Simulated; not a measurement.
# ZrCu: convergence with k mesh

Input of the first run (k mesh 3 × 3 × 3); the others differ in this setting and in those tied to it:

Contents of input.yaml:

```yaml
crystal:
  lattice:
    - [3.25266425, 0.0, 0.0]
    - [0.0, 3.25266425, 0.0]
    - [0.0, 0.0, 3.25266425]
  atoms:
    - { symbol: Zr, position: [0.497105, 0.488928, 0.493178] }
    - { symbol: Cu, position: [-0.017471, 0.000555, 0.004119] }
hamiltonian:
  xc: r2scan
  pseudopotentials: { kind: paw }
kpoints:
  mp_grid: { grid: [3, 3, 3] }
scf:
  occupations: { method: fermi_dirac, width: 0.05 }
output:
  forces: true
  stress: true
  eigenvalues: true
```

Potentials or basis: built-in PAW.

The run is started by

```sh
$ dft run input.yaml --threads 2 --pin off --max-ram 5632MiB --backend cpu --events-out ev --progress --plain --runs-dir out
```

The cell isn't the ideal one: atoms moved at random, drawn with an rms of 0.05 Å.

The cell comes from a database or a generator and needn't be the stable form of this composition.

Hardware: 2 threads of Intel(R) Xeon(R) Processor @ 2.50GHz (Skylake/Cascade Lake), on a shared host.

```csv
k mesh,"energy less the tightest run, at zero smearing (meV/atom)",pressure (GPa),largest force (eV/Å),SCF cycles,CPU time (s),peak memory (GiB)
3 × 3 × 3,-92.86,-2.61,0.262,9,8.2,0.39
4 × 4 × 4,-16.05,-0.80,0.234,9,11,0.41
5 × 5 × 5,2.23,0.35,0.231,8,16,0.45
6 × 6 × 6,-1.99,0.51,0.263,8,27,0.49
7 × 7 × 7,8.32,0.66,0.236,8,39,0.53
9 × 9 × 9,-0.47,0.30,0.235,8,79,0.68
11 × 11 × 11,0.54,0.36,0.230,8,140,0.91
13 × 13 × 13,0.00,0.31,0.240,8,230,1.2
```

Against the tightest run, the energy stays within 1 meV/atom from 9 × 9 × 9 on; the pressure stays within 0.1 GPa from 9 × 9 × 9 on. Not settled before the last step: the largest force (to 0.005 eV/Å). Meshes of other sizes hit other points, so gaps and Fermi surfaces needn't settle smoothly. The tightest run that finished is the yardstick and may itself not be fully converged.

Caveat, for the tightest run too: the PAW data sets come from PBE, with cores solved anew for the run's functional, which leaves a small shift of forces and pressure.
